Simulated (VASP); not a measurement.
**GdMg: single point with PBEsol**

The system is GdMg.

```xyz
2
Lattice="3.8240 0.0000 0.0000 0.0000 3.8240 0.0000 0.0000 0.0000 3.8240" Properties=species:S:1:pos:R:3 pbc="T T T"
Gd    0.0000    0.0000    0.0000
Mg    1.9120    1.9120    1.9120
```

| Property | Result |
| --- | --- |
| Program | VASP 6.6.1 |
| Task | single point |
| Functional | PBEsol |
| Potentials or basis | VASP PAW PBE potentials, release 64 (Gd_3, Mg_sv), 4f in core |
| Cutoff | 900 eV |
| k mesh | 17 × 17 × 17 |
| Occupations | methfessel-paxton, width 0.1 eV |
| Spin | collinear spin, ferromagnetic start |
| Starting moments | [7.0, 0.0] μB |

```
Pressure                                              : -2.1 GPa
Band gap on the k mesh                                : none (metal or under the smearing width)
Net moment                                            : 0.00 μB per cell
Valence electrons inside the program's atomic spheres : Gd 7.62; Mg 8.12
```

Levels at points of the mesh, in eV from the Fermi level:
Spin up:
| k point | band 6 | band 7 | band 8 | band 9 | band 10 | band 11 | band 12 | band 13 | band 14 | band 15 |
| --- | --- | --- | --- | --- | --- | --- | --- | --- | --- | --- |
| (0.00, 0.00, 0.00) | -21.92 | -21.92 | -5.62 | -0.39 | -0.39 | 3.68 | 3.68 | 3.68 | 4.75 | 4.75 |
Spin down:
```
           k point  band 8  band 9  band 10  band 11  band 12  band 13
(0.00, 0.00, 0.00)   -5.62   -0.39    -0.39     3.68     3.68     3.68
```

It took 11 min on 1 thread of AMD EPYC 7R13 Processor (Zen 3) (shared host), peak memory 0.73 GiB.

Caveat: the PAW data sets were made with another functional, which shifts forces and pressure a little; spin-orbit coupling is left out, which moves the levels of the heavy elements; the 4f electrons are frozen in the core as for a trivalent ion, so they carry no moment and show no levels. The state reached can hang on the start; a lower one may exist.
